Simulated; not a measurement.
# TiPd: a single-point run

Wanted: a converged single-point run for TiPd, and a check of what comes out. The structure is shown as the input types it.

Computed with an electronic-structure code (DFT, PBE, all-electron LAPW, scalar-relativistic, unless a step's input says otherwise).

1 further run of the same task is left out (it didn't finish).

## 1. Starting point

Symmetry: P4/mmm, No. 123, tetragonal system. The conventional cell has a = 2.499 Å, b = 2.499 Å, c = 3.432 Å, α = 90.00°, β = 90.00°, γ = 90.00°. Ti (site symmetry 4/mmm) is surrounded by 8 Pd at 2.46 Å and 4 Ti at 2.50 Å. Around Pd (site symmetry 4/mmm) lie 8 Ti at 2.46 Å and 4 Pd at 2.50 Å.

Coordinates:

```
Ti Pd
1.0
     2.49919    0.00000    0.00000
     0.00000    2.49919    0.00000
     0.00000    0.00000    3.43243
Ti Pd
1 1
Direct
  0.00000 0.00000 0.00000
  0.50000 0.50000 0.50000
```

## 2. The calculation

input.yaml

```yaml
crystal:
  lattice:
    - [2.4991914204, 0.0, 0.0]
    - [0.0, 2.4991914204, 0.0]
    - [0.0, 0.0, 3.4324275385]
  atoms:
    - { symbol: Ti, position: [0.0, 0.0, 0.0] }
    - { symbol: Pd, position: [0.5, 0.5, 0.5] }
kpoints:
  mp_grid: { grid: [1, 1, 1] }
  band_path:
    path:
      - [0.0, 0.0, 0.0]
      - [0.0, 0.5, 0.0]
      - [0.5, 0.5, 0.0]
      - [0.0, 0.0, 0.0]
      - [0.0, 0.0, 0.5]
      - [0.0, 0.5, 0.5]
      - [0.5, 0.5, 0.5]
      - [0.0, 0.0, 0.5]
      - [0.0, 0.5, 0.0]
    npoints: 6
scf:
  occupations: { method: fermi_dirac, width: 0.05 }
  max_iter: 50
hamiltonian:
  xc: pbe
  pseudopotentials: { kind: all_electron, lapw: { basis_error: 0.001 } }
output:
  forces: true
  stress: true
  eigenvalues: true
  populations: true
```

Launch:

```
$ dft run input.yaml --threads 1 --pin off --max-ram 2048MiB --backend cpu --events-out ev --progress --plain --runs-dir out
```

Q: Will this input give a usable result? If not, why, and what should change?

The run converged and reported no error. It gives a pressure of 119 GPa, which is large; a structure far from rest gives such values too, whatever the setting.

Look at the input: kpoints.mp_grid.grid is [1, 1, 1]. One k-point can't sample the Brillouin zone of so small a cell.

The test: set kpoints.mp_grid.grid to [13, 13, 9].

Time and hardware: of two timed runs behind this (inputs of 2 atoms), the shorter took 7.5 s of wall time and the longer 48 s, on one thread of Intel Xeon Platinum 8259CL (Skylake/Cascade Lake). The hosts were shared with other jobs. The program was a development build.
